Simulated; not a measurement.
**Relaxing HfPt (CsCl-type structure)**

**What was measured.** A cell as deposited of cubic HfPt (space group Pm-3m), temperature not stated, from the Crystallography Open Database (1964), has a = 3.230 Å and 16.85 Å³/atom.

Method: PBE, scalar-relativistic; no spin polarisation; PAW, 420 eV, Γ-centred 10×10×10 mesh, 0.05 eV Gaussian smearing; PAW files: the program's generated set soft_2.

The start was a prototype's sites filled with these elements; the Crystallography Open Database holds the compound in this structure.

Starting cell, 1 % over the database's volume:

```cif
data_structure
_symmetry_space_group_name_H-M 'P 1'
_symmetry_Int_Tables_number 1
_cell_length_a 3.2407
_cell_length_b 3.2407
_cell_length_c 3.2407
_cell_angle_alpha 90.000
_cell_angle_beta 90.000
_cell_angle_gamma 90.000
_cell_volume 34.04
loop_
_atom_site_label
_atom_site_type_symbol
_atom_site_fract_x
_atom_site_fract_y
_atom_site_fract_z
_atom_site_occupancy
Hf1 Hf 0.00000 0.00000 0.00000 1
Pt1 Pt 0.50000 0.50000 0.50000 1
```

The first steps of the search for zero pressure:

```
run  level    k-mesh        kind  V (Å³/atom)  P (GPa)  gap on the mesh (eV)
  1    PBE  10×10×10  fixed cell        17.02     18.3                 metal
  2    PBE  10×10×10  fixed cell        19.06     -4.8                 metal
```

At which volume does PBE reach zero pressure?

About 18.5 Å³/atom, about 9 % over the start.

The steps that followed:

```
run  level    k-mesh        kind  V (Å³/atom)  P (GPa)  E − E(final) (meV/atom)  gap on the mesh (eV)
  3    PBE  10×10×10  fixed cell        18.52      0.1                      0.0                 metal
```

Cell and atoms are those of this level's equilibrium.

The final structure (symmetry read at 0.01 Å). It takes space group Pm-3m (No. 221, cubic). Conventional cell: a = 3.333 Å, b = 3.333 Å, c = 3.333 Å, α = 90.00°, β = 90.00°, γ = 90.00°. Hf (site symmetry m-3m) has 8 Pt at 2.89 Å as nearest neighbours. Around Pt (site symmetry m-3m) lie 8 Hf at 2.89 Å. (Shells end 15 % past the nearest neighbour.)

```json
{"atom": "Hf", "site": "1a", "symmetry": "m-3m", "x": "0.0000", "y": "0.0000", "z": "0.0000"}
{"atom": "Pt", "site": "1b", "symmetry": "m-3m", "x": "0.5000", "y": "0.5000", "z": "0.5000"}
```

- At the final geometry the gap, band path included, is zero (metallic).
- The equation of state gives B0 = 181 GPa and B0′ = 4.5.
- Against the elements' standard states, run alike and uncorrected, the formation energy is -0.95 eV/atom.

**Against experiment.** PBE gives 3.333 Å and 18.52 Å³/atom, +9.9 % in volume (+3.2 % in length) from the database's cell. PBE usually overestimates volumes, but by less than this. Spin–orbit coupling, left out, also moves the volume of such heavy elements' compounds. The database's entry may also be off.

For elements this heavy, spin–orbit coupling would shift levels and gaps; it isn't included here.

Cost: 11 of the runs behind this (PBE single point; inputs of 2 atoms) needed 1.1 to 8.9 s of wall time each (median 1.2 s), on 2 threads of Arm Neoverse V2. Launch command: `dft run input.yaml --threads 2 --pin off --max-ram 2662MiB --backend cpu --events-out ev --progress --plain --runs-dir out`. The hosts were shared, and the program was a development build.
